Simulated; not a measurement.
Uniaxial strain in Mo3Se4

Cell: an entry of the Crystallography Open Database (COD), ions relaxed with PBE at fixed cell.

```yaml
crystal:
  lattice:
    - [4.77250, 2.75540, 3.73667]
    - [-4.77250, 2.75540, 3.73667]
    - [0.00000, -5.51081, 3.73667]
  atoms:
    - { symbol: Mo, position: [0.22326, 0.41396, 0.54604] }
    - { symbol: Mo, position: [0.54604, 0.22326, 0.41396] }
    - { symbol: Mo, position: [0.41396, 0.54604, 0.22326] }
    - { symbol: Mo, position: [0.77674, 0.58604, 0.45396] }
    - { symbol: Mo, position: [0.45396, 0.77674, 0.58604] }
    - { symbol: Mo, position: [0.58604, 0.45396, 0.77674] }
    - { symbol: Se, position: [0.37954, 0.12711, 0.74753] }
    - { symbol: Se, position: [0.74753, 0.37954, 0.12711] }
    - { symbol: Se, position: [0.12711, 0.74753, 0.37954] }
    - { symbol: Se, position: [0.62046, 0.87289, 0.25247] }
    - { symbol: Se, position: [0.25247, 0.62046, 0.87289] }
    - { symbol: Se, position: [0.87289, 0.25247, 0.62046] }
    - { symbol: Se, position: [0.21379, 0.21379, 0.21379] }
    - { symbol: Se, position: [0.78621, 0.78621, 0.78621] }
```

Sites (sets of like atoms) are named by element and the number of their first atom in this list.

Computed with an electronic-structure code: DFT, PBE, plane waves and PAW, scalar-relativistic, 420 eV cutoff, Γ-centred 6×6×6 k-points, Fermi–Dirac smearing 0.05 eV.

The cell is stretched along z (the third Cartesian axis of the run's cell), x and y held, and the ions relax again each time. Tension counts as positive.

```
strain along z (%)  stress along z (GPa)  stress along x (GPa)
                -3                  -4.7                  -3.4
                -2                  -3.8                  -3.0
                -1                     ?                     ?
                 0                  -2.1                  -2.0
                +1                  -1.4                  -1.6
                +2                  -0.6                  -1.3
                +3                   0.1                  -1.0
```

(1) Estimate the row at -1 % from the others.

Results:

(1) stress along z (GPa): -3.0; stress along x (GPa): -2.5. Worked: parabolas through the other 6 rows give -3.0 and -2.5 GPa at -1 %. Their slopes at zero strain are 80 GPa (the stiffness along z) and 42 GPa (the coupling of z to x). They hold at this cell, where the calculated pressure is 2.1 GPa, and with no gap in the run.

All values belong to this cell and structure model.

Cost: 7 timed runs behind this (inputs of 14 atoms) needed 74 s to 1.9 min of wall time each (median 91 s), on 4 threads of Intel Xeon Platinum 8259CL (Skylake/Cascade Lake). Launch command: `dft run input.yaml --threads 4 --pin off --max-ram 8192MiB --backend cpu --events-out ev --progress --plain --runs-dir out`. The hosts were shared with other jobs. The program was a development build.
